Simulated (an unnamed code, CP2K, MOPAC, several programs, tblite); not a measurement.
Energy against volume for an 8-atom cell of BaCuSF (P4/nmm) from a materials database, at fixed shape and fractional coordinates, computed by several methods (PBE and r2SCAN, where shown, with plane waves in the unnamed code); the cell shown is that of r2SCAN. With free coordinates or axes held, a curve is too stiff, and on another method's shape its minimum isn't the method's own volume. Space group P4/nmm (No. 129), tetragonal; conventional cell a = 4.092 Å, c = 9.070 Å, 18.99 Å³ an atom. Ba has 4 F at 2.61 Å and 4 S at 3.31 Å; Cu has 4 S at 2.42 Å; S has 4 Cu at 2.42 Å and 4 Ba at 3.31 Å; F has 4 Ba at 2.61 Å. (Simulation; spin polarisation is off.) Energies count from each curve's lowest point; fits are third-order Birch-Murnaghan.

```cif
data_structure
_symmetry_space_group_name_H-M 'P4/nmm:1'
_symmetry_Int_Tables_number 129
_cell_length_a 4.0922
_cell_length_b 4.0922
_cell_length_c 9.0703
_cell_angle_alpha 90.000
_cell_angle_beta 90.000
_cell_angle_gamma 90.000
_cell_volume 151.89
loop_
_atom_site_label
_atom_site_type_symbol
_atom_site_symmetry_multiplicity
_atom_site_Wyckoff_symbol
_atom_site_fract_x
_atom_site_fract_y
_atom_site_fract_z
_atom_site_occupancy
Ba1 Ba 2 c 0.00000 0.50000 0.82093 1
Cu1 Cu 2 b 0.50000 0.50000 0.50000 1
S1 S 2 c 0.00000 0.50000 0.35673 1
F1 F 2 a 0.50000 0.50000 0.00000 1
```

GFN2-xTB (tblite), on the shape of the cell shown, as a cluster of 32 atoms at the zone centre:

| V (Å³/atom) | E (meV/atom) |
| --- | --- |
| 16.708 | 0.00 |
| 17.847 | 42.44 |
| 18.986 | 81.00 |
| 20.126 | 123.46 |
| 21.265 | 171.72 |

This method gives a far smaller gap than DFT in a full basis, or none.
The lowest point is an end point, so the minimum isn't bracketed.

light PBE (260 eV, its own mesh), on the shape of the cell shown:
```
V (Å³/atom)  E (meV/atom)
     17.467         65.19
     18.227         45.61
     18.986         31.79
     19.746          0.00
     20.505         43.83
     21.265         55.35
```
The points scatter about a smooth fit, as a low cutoff and a light mesh can make them, so no fit is quoted.

PM7 (MOPAC), on the shape of the cell shown, as a cluster of 32 atoms at the zone centre:
```
V (Å³/atom)  E (meV/atom)
     16.708        116.82
     17.847         35.63
     18.986          0.00
     20.126          3.44
     21.265         44.12
```
The fit gives a pressure derivative B′ of 1.1, outside the usual 2 to 7: a trait of the method or a rough curve, so no modulus is quoted.

PBE, on the shape of its own relaxed cell:
```
V (Å³/atom)  E (meV/atom)
     18.182         16.05
     18.762          3.77
     19.342          0.00
     19.922          3.44
     20.503         12.91
```
V₀ = 19.34 Å³ an atom and B₀ = 66 GPa.

PBE/SZV (CP2K), on the shape of the cell shown:
```csv
V (Å³/atom),E (meV/atom)
16.708,409.43
17.847,222.72
18.986,103.76
20.126,33.40
21.265,0.00
```
This method gives a far smaller gap than DFT in a full basis, or none.
The lowest point is an end point, so the minimum isn't bracketed.

The runs are scalar-relativistic, without spin-orbit coupling.

Wall times, where recorded: PBE single point in the unnamed code (11 runs, 8 atoms), 1.1 to 6.5 s each on 2 threads. They ran on Arm Neoverse V1. The times give a sense of scale. The hosts were shared, and the unnamed code was a development build.
